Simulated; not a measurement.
Crystal: TaRu.

```xyz
2
Lattice="3.1870 0.0000 0.0000 0.0000 3.1870 0.0000 0.0000 0.0000 3.1870" Properties=species:S:1:pos:R:3 pbc="T T T"
Ta    1.5935    1.5935    1.5935
Ru    0.0000    0.0000    0.0000
```

```yaml
Program: an electronic-structure code
Task: single point
Functional: PBEsol
Potentials_or_basis: all-electron LAPW, scalar-relativistic
Cutoff: 271 eV (chosen from the basis error)
Basis_error_allowed: 0.001 eV/atom
k_mesh: 8 × 8 × 8
Occupations: fermi-dirac, width 0.05 eV
Spin: no spin polarisation
```

On this cell: pressure -10.6 GPa; largest force zero by symmetry; band gap on the k mesh none (metal or under the smearing width).

The same run follows on a disturbed copy (atoms moved at random, drawn with an rms of 0.05 Å):

```
Ta Ru
1.0
     3.18700    0.00000    0.00000
     0.00000    3.18700    0.00000
     0.00000    0.00000    3.18700
Ta Ru
1 1
Direct
  0.48425 0.49952 0.50697
  0.99765 0.98340 0.00617
```

Question: What does the disturbed cell give?

Answer: The energy (extrapolated to zero smearing) moves by +3.8 meV/atom; pressure -10.3 GPa; largest force 0.230 eV/Å; band gap on the k mesh none (metal or under the smearing width).

Forces in eV/Å, atoms in the order of the input:
```
Ta   0.149 -0.176 -0.009
Ru  -0.149  0.176  0.009
```

Stress tensor (GPa, compression positive):
```
-10.35  -0.11   0.00
 -0.11 -10.47   0.01
  0.00   0.01 -10.09
```

Of two timed runs behind this (PBEsol single point; inputs of 2 atoms), the shorter took 20 s of wall time and the longer 3.9 min, on one thread of Arm Neoverse V1. Launch command: `dft run input.yaml --threads 1 --pin off --max-ram 3072MiB --backend cpu --events-out ev --progress --plain --runs-dir out`. The hosts were shared with other jobs. The program was a development build.
